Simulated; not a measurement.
Debugging a scan of the energy under strain of Gd, space group P6_3/mmc (the Python package of the program (0.2.0)).

Script `strain_gd.py`:
```python
"""A uniaxial strain scan of Gd."""

import dft as az
import numpy as np

VECTORS = np.array([
    [3.636, 0.0, 0.0],
    [-1.818, 3.148868, 0.0],
    [0.0, 0.0, 5.7826],
])
SITES = [
    ("Gd", (1 / 3, 2 / 3, 0.25), 7),
    ("Gd", (2 / 3, 1 / 3, 0.75), 7),
]


def on_lattice(cell):
    crystal = az.Crystal(lattice=az.Lattice.of(cell))
    for symbol, position, moment in SITES:
        crystal = crystal.atom(symbol, position, moment=moment or None)
    return crystal

# clamped ions: the fractional positions stay as typed
values = np.linspace(-0.03, 0.03, 5)
energies = []
for d in values:
    strain = np.diag([0, 0, d])
    cell = VECTORS @ (np.eye(3) + strain)
    job = (
        on_lattice(cell).calculation()
        .occupations("Fermi-Dirac", width=0.1)
        .spin("collinear")
        .basis(470)
        .functional("pbe", dispersion="d3bj")
        .kpoints(11, 11, 6)
    )
    rep = job.report
    energies.append(rep["free_energy_ev"] / len(SITES))
    print(f"d = {d:+.4f}  F = {energies[-1]:.5f} eV/atom")
energies = np.array(energies)

for value, e in zip(values, energies):
    print(f"strain {value:7.3f}   E - Emin = {1000 * (e - energies.min()):9.3f} meV/atom")
np.savetxt("strain.csv", np.column_stack([values, energies]), fmt="%.6f", delimiter=",", header="strain,energy_eV_per_atom")
curvature = 2 * np.polyfit(values, energies, 3)[1]
volume = abs(np.linalg.det(VECTORS)) / len(SITES)
print(f"d2E/dd2 over the volume: {curvature / volume * 160.21766:.1f} GPa")
```

```console
$ python strain_gd.py
Traceback (most recent call last):
  File "strain_gd.py", line 37, in <module>
    rep = job.report
          ^^^^^^^^^^
AttributeError: 'Calculation' object has no attribute 'report'
$ echo $?
1
```

Find the fault and give the corrected script.

The fault: the calculation is never run. The correction:

```diff
--- before
+++ after
@@ -36,3 +36,3 @@
     )
-    rep = job.report
+    rep = job.run(threads=1).report
     energies.append(rep["free_energy_ev"] / len(SITES))
```

The mended script runs so:

`python strain_gd.py` gives:
```text
d = -0.0300  F = -9332.69434 eV/atom
d = -0.0150  F = -9332.69534 eV/atom
d = +0.0000  F = -9332.69308 eV/atom
d = +0.0150  F = -9332.68773 eV/atom
d = +0.0300  F = -9332.67947 eV/atom
strain  -0.030   E - Emin =     1.000 meV/atom
strain  -0.015   E - Emin =     0.000 meV/atom
strain   0.000   E - Emin =     2.259 meV/atom
strain   0.015   E - Emin =     7.612 meV/atom
strain   0.030   E - Emin =    15.866 meV/atom
d2E/dd2 over the volume: 66.4 GPa
```

File `strain.csv` afterwards:
```csv
# strain,energy_eV_per_atom
-0.030000,-9332.694340
-0.015000,-9332.695341
0.000000,-9332.693082
0.015000,-9332.687729
0.030000,-9332.679474
```

What to keep in mind:
- Absolute energies stand on the zero of these potentials, so only differences at equal settings mean something.
- Open f shells: without a Hubbard U, without spin-orbit coupling; the state reached hangs on the start and needn't be the lowest.
- Dispersion corrections can be off by several per cent in the lattices of metals, and by several GPa in the pressure at a fixed cell.
- The curvature belongs to this strain pattern and to the cell's stress; it equals a single elastic constant only for simple patterns.
- In a metal a curvature from energy changes of a few meV or less hangs on mesh and smearing, in size and even in sign.
- The ions keep their fractional positions (clamped ions).
- Wall time of the script: 96 s on 1 thread of Arm Neoverse V2, with other jobs on the host, peak memory 0.59 GiB.
